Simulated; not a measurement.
# AsH₃ on several surfaces: where does it stick?

Plane-wave DFT, PBE+D3(BJ), scalar-relativistic PAW potentials, cutoff 420 eV, no spin-orbit coupling; no spin polarisation. One AsH₃ on the relaxed slab of each surface, relaxed from 2 to 3 starts; the lowest end is kept. E_ads counts from the clean slab and the free molecule, negative is bound, no zero-point or thermal terms. A star marks a structure that wasn't matched here to a measured phase, so it may never have been made and needn't be stable; unstarred phases aren't always the most stable ones.

| surface | area per molecule (Å²) | slab thickness (Å) |
| --- | --- | --- |
| C (Fd-3m)(110), top plane C | 36 | 6.3 |
| Ir (Fm-3m)(111), top plane Ir | 26 | 4.4 |
| HfO₂ (P4_2/nmc)*(101), top plane O | 45 | 4.7 |
| Nb (Im-3m)(110), top plane Nb | 30 | 4.6 |

Question: Order the surfaces by binding, and say what becomes of the molecule.

Answer:
```csv
surface,E_ads (eV),ends as,lowest atom over the slab (Å)
"Nb (Im-3m)(110), top plane Nb",-5.32,As + H + H + H,0.85
"Ir (Fm-3m)(111), top plane Ir",-3.52,As + H + H + H,0.75
"C (Fd-3m)(110), top plane C",-2.17,AsH₂ + H,0.85
"HfO₂ (P4_2/nmc)*(101), top plane O",-0.41,one piece,2.24
```

Question: What does that mean for selective growth or etching at 600 K?

Answer: Where it stays in one piece the residence time is τ = 10⁻¹³ s × exp(−E_ads/k_BT): HfO₂ (P4_2/nmc)*(101), top plane O 10^-10 s. Where it came apart without a barrier in the relaxation, the energy is that of a reaction, and the way back is recombination. The spread of 4.91 eV between the strongest and the weakest surface is 95 k_BT, which favours Nb (Im-3m)(110), top plane Nb. Selectivity in a process also hangs on barriers, coverage, defects and the groups that really cover the surface; few starts were tried, so lower ends can exist.

Spin-orbit coupling, left out, matters for the members with heavy elements. The ideal cut has dangling bonds and almost no gap in C (Fd-3m)(110), top plane C; real faces reconstruct or are closed and bind more weakly. Slabs are thin, meshes coarse (errors of a tenth or two of an eV), and their faces ideal or simply closed, not reconstructed as in a reactor.

Cost: about 540 core-minutes for the runs cited, on Arm Neoverse V2, Arm Neoverse V1, Intel Xeon Processor @ 2.70GHz (shared hosts).